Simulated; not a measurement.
The system is SrC2.

```
CELL_PARAMETERS angstrom
-2.05715 2.05715 3.38300
2.05715 -2.05715 3.38300
2.05715 2.05715 -3.38300
ATOMIC_POSITIONS crystal
Sr 0.00000 0.00000 0.00000
C 0.58800 0.58800 0.00000
C 0.41200 0.41200 0.00000
```

Base run:

| Item | Value |
| --- | --- |
| Program | unnamed code |
| Functional | PBEsol |
| Potentials or basis | built-in PAW |
| Cutoff | 420 eV |
| Density cutoff | 1680 eV |
| k mesh | 9 × 9 × 9 |
| Occupations | fermi-dirac, width 0.05 eV |
| Spin | no spin polarisation |

Its results: band gap on the k mesh 1.85 eV, indirect (least direct gap 2.62 eV); pressure 5.0 GPa; largest force 6.619 eV/Å.

The run is repeated on the same cell with these changes: functional from PBEsol to LDA. What comes out?

Band gap on the k mesh 1.82 eV, indirect (least direct gap 2.58 eV); pressure 2.5 GPa; largest force 6.008 eV/Å.

LDA binds more tightly than PBEsol, so the same cell stands under less pressure.

Caveats: the k mesh misses the band edges, so the gap on the mesh is wider than the one along the path; the PAW data sets come from PBE, with cores solved anew for the run's functional, which leaves a small shift of forces and pressure; forces of over 1 eV/Å show positions far from the minimum, so gaps and moduli don't describe the material at rest.

Not every run made on this cell is shown here.

Wall-clock times with 3 atoms in the input: PBEsol band structure, 2.8 s on 2 threads of Intel Xeon Platinum 8488C (Sapphire Rapids); LDA band structure, 9.1 s on one thread of Intel Xeon at 2.3 GHz. This isn't a like-for-like benchmark. The hosts were shared, and the program was a development build.
